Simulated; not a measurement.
**SrAs2Ru2: the effect of dispersion**

SrAs2Ru2:

```
CELL_PARAMETERS angstrom
-2.08740 2.08740 5.70048
2.08740 -2.08740 5.70048
2.08740 2.08740 -5.70048
ATOMIC_POSITIONS crystal
Ru 0.75000 0.25000 0.50000
Ru 0.25000 0.75000 0.50000
Sr 0.00000 0.00000 0.00000
As 0.35678 0.35678 0.00000
As 0.64322 0.64322 0.00000
```

The cell is a database's computed one.

Alike in all runs:

- Program: an electronic-structure code
- Task: relaxation of cell and atoms
- Functional: r2SCAN
- Potentials or basis: built-in PAW
- Cutoff: 500 eV (not typed: the program's choice for these potentials)
- k mesh: 9 × 9 × 9
- Occupations: fermi-dirac, width 0.05 eV
- Spin: no spin polarisation

Each run relaxes the cell or the atoms first.

One run gave: relaxed volume 19.86 Å³/atom; relaxed volume 19.86 Å³/atom. Which dispersion did it use?
A. D4
B. none
C. D3(BJ)
D. D3(BJ)-ATM
E. rVV10

B.

```csv
dispersion,relaxed volume (Å³/atom),relaxed volume (Å³/atom)
none,19.86,19.86
D3(BJ),19.37,19.37
D3(BJ)-ATM,19.53,19.53
D4,19.59,19.59
rVV10,19.50,19.50
```

Caveats: the plane-wave basis is chosen anew once the cell has moved, so the energies of steps on either side of that aren't comparable; the PAW data sets come from PBE, with cores solved anew for the run's functional, which leaves a small shift of forces and pressure; pairwise dispersion overbinds metals, which lowers pressure and volume (some runs); the dispersion damping was fitted for another functional or another form of the correction (some runs).

Timing: 5 timed runs behind this (inputs of 5 atoms) took 79 s to 1.9 min of wall time each (median 1.8 min), on 2 threads of Intel Xeon Platinum 8488C (Sapphire Rapids). Among them: r2SCAN+D4 cell relaxation, 80 s; r2SCAN cell relaxation, 1.8 min; r2SCAN+D3(BJ) cell relaxation, 1.9 min. The times give a sense of scale, and aren't a controlled comparison. The hosts were shared with other jobs. The program was a development build.
